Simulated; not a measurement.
Does InGaAs2 in P-4m2 form from GaAs and InAs?

Plane-wave DFT with scalar-relativistic PAW potentials, cutoff 420 eV, Γ-centred meshes chosen by cell and gap, Gaussian smearing with energies taken to zero width. Every cell was relaxed (cell and atoms) in a run of its own, within the symmetry of its start. Functional: PBE.

The ternary relaxed to P-4m2, 4 atoms in the computed cell, a = 4.209 Å, c = 6.000 Å; sites (symmetry × multiplicity) In -4m2 × 1, Ga -4m2 × 1, As 2mm. × 2.

Total energies hold large constants for each element; a whole number of eV per atom of each element is taken off below, which cancels in a balanced reaction.

```tsv
compound	lowest structure computed	structures tried	V (Å³/atom)	gap on mesh (eV)	E (eV per formula unit, common shift removed)
InGaAs2	P-4m2	2	26.57	0.00	-1.2484
GaAs	F-43m	7	23.71	0.16	-0.8596
InAs	F-43m	5	29.62	0.00	-0.4691
```

Balance the reaction and work out its energy at 0 K.

The balance is GaAs + InAs → InGaAs2. ΔE = 0.080 eV per formula unit, 20 meV/atom, and the volume changes by -0.4 %. This form of the ternary lies above these binaries, so at 0 K it is at best metastable, by at least this much: a few tens of meV per atom are within reach of entropy at synthesis temperatures (k_BT is 86 meV at 1000 K), though mixing entropy favours a disordered solid solution, not this ordered cell. A lower form of a binary that wasn't tried would raise the value, and a lower form of the ternary would lower it.

Cost: 3 timed runs behind this (PBE cell relaxation; inputs of 2 to 4 atoms) took 6.8 to 80 s of wall time each, on 1 to 2 threads of various Arm Neoverse and Intel Xeon processors. Launch command of the longest: `dft run input.yaml --threads 1 --pin off --max-ram 2560MiB --backend cpu --events-out ev --progress --plain --runs-dir out`. The hosts were shared with other jobs. The program was a development build.
